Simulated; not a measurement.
Input file:

```yaml
crystal:
  lattice:
    - [4.364853126, 0.0, 0.0]
    - [0.0, 4.364853126, 0.0]
    - [0.0, 0.0, 5.6411373925]
  atoms:
    - { symbol: Ag, position: [0.0, 0.0, 0.0] }
    - { symbol: Sb, position: [0.5, 0.5, 0.5] }
    - { symbol: Se, position: [0.0, 0.0, 0.5] }
    - { symbol: Se, position: [0.5, 0.5, 0.0] }
basis:
  ecutwfc: 420
kpoints:
  mp_grid: { grid: [10, 10, 8] }
hamiltonian:
  xc: pbesol
scf:
  occupations: { method: gaussian, width: 0.1 }
output:
  forces: true
  stress: true
  eigenvalues: true
```

Command:
```bash
dft run input.yaml --threads 1 --pin off --max-ram 1331MiB --backend cpu --events-out ev --progress --plain --runs-dir out
```

Computed with DFT PBEsol, scalar-relativistic, plane waves, PAW.

From the run's log, abridged (final results; tables in files aren't shown):

```
SCF 1 converged in 6 iterations: F = -24778.724112 eV  dr2 = 2.99e-8
SCF converged after 6 iterations
Free energy (F): -24778.724112 eV
Harris-Foulkes:  -24778.724112 eV  (|F-HF|=1.94e-8)
Internal energy: -24778.718761 eV  (E = F + TS)
E sigma→0 (E₀):  -24778.721437 eV
Entropy (-TS):   -0.005351 eV (-1.338 meV/atom)
Fermi energy:    8.469499 eV
--- Per-component energies (eV) ---
  E_band       = -1325.035944
  E_kinetic    = 963.383589
  E_local      = -9400.748081  (includes V_loc(G=0)·N_el)
  E_nonlocal   = -735.794234
  E_hartree    = 4420.287587
  E_xc         = -522.501426
  E_vxc        = -520.017184  (∫ρ·V_xc dr)
  E_paw        = -12071.614794  (= ΣΔE_a)
  E_vpaw       = -472.437069  (= ΣTr[D̂ρ^β])
  E_aug_tail   = -0.000890  (compensation charges beyond the density's cutoff)
  E_ewald      = -7434.402009
  E_core_change = 2.671497  (= ΣΔE_core)
  E_smearing   = -0.005351  (= −TS)
--- Forces (eV/Å), atoms counted from 1 ---
  atom   1  Ag     0.00000000     0.00000000     0.00000000
  atom   2  Sb     0.00000000     0.00000000     0.00000000
  atom   3  Se     0.00000000     0.00000000     0.00000000
  atom   4  Se     0.00000000     0.00000000     0.00000000
--- Stress (GPa, compression-positive) ---
       -8.335388       0.000000       0.000000
        0.000000      -8.335388       0.000000
        0.000000       0.000000      -6.169524
  P = ⅓ Tr σ = -7.6134 GPa (-76.134 kbar)
--- Band table (eV; the first three rows and the last of 105) ---
  k-point 0: bands = ["-82.2185", "-45.7996", "-45.7226", "-45.7226", "-39.3862", "-39.3858", "-39.3443", "-39.3443", "-39.3322", "-38.9057", "-38.8759", "-38.8759", "-38.7982", "-38.7979", "-21.0381", "-21.0307", "-21.0270", "-21.0206", "-21.0206", "-5.1376", "-3.7062", "0.8025", "3.3224", "5.0100", "5.0100", "5.1956", "5.2743", "5.2743", "5.3158", "5.3689", "6.6147", "7.4936", "7.4936", "9.1045", "11.5278", "11.5278", "12.1321", "14.0726", "15.3488", "15.3488"]
  k-point 1: bands = ["-82.2185", "-45.7996", "-45.7226", "-45.7226", "-39.3862", "-39.3858", "-39.3443", "-39.3443", "-39.3321", "-38.9057", "-38.8759", "-38.8759", "-38.7982", "-38.7979", "-21.0381", "-21.0307", "-21.0269", "-21.0207", "-21.0207", "-5.0982", "-3.7383", "0.5863", "3.6569", "4.9124", "4.9124", "5.1966", "5.2134", "5.3160", "5.4135", "5.4135", "6.6846", "7.4462", "7.4462", "9.4769", "11.4635", "11.4635", "12.1564", "13.3278", "15.5354", "15.5354"]
  k-point 2: bands = ["-82.2185", "-45.7997", "-45.7226", "-45.7226", "-39.3862", "-39.3858", "-39.3443", "-39.3443", "-39.3321", "-38.9057", "-38.8759", "-38.8759", "-38.7982", "-38.7979", "-21.0381", "-21.0308", "-21.0268", "-21.0207", "-21.0207", "-4.9899", "-3.8320", "0.2107", "4.0218", "4.7866", "4.7866", "5.1992", "5.3164", "5.3728", "5.6555", "5.6555", "6.7936", "7.3117", "7.3117", "10.4046", "11.3401", "11.3401", "11.8002", "12.2198", "15.5435", "15.8925"]
  k-point 104: bands = ["-82.2185", "-45.7997", "-45.7228", "-45.7228", "-39.3862", "-39.3857", "-39.3443", "-39.3443", "-39.3320", "-38.9056", "-38.8759", "-38.8759", "-38.7982", "-38.7978", "-21.0338", "-21.0333", "-21.0244", "-21.0214", "-21.0214", "-4.0284", "-3.7898", "-0.8162", "3.4750", "3.4750", "3.9844", "5.5266", "5.5291", "5.5817", "5.5817", "5.7906", "5.7906", "6.6720", "7.9966", "9.0549", "12.1954", "12.1954", "12.6108", "14.5854", "14.5855", "15.1022"]
```

The run converged.

Cost: the PBEsol single point behind this (4 atoms in its input) needed 12 s on one thread (processor not recorded). The program was a development build.
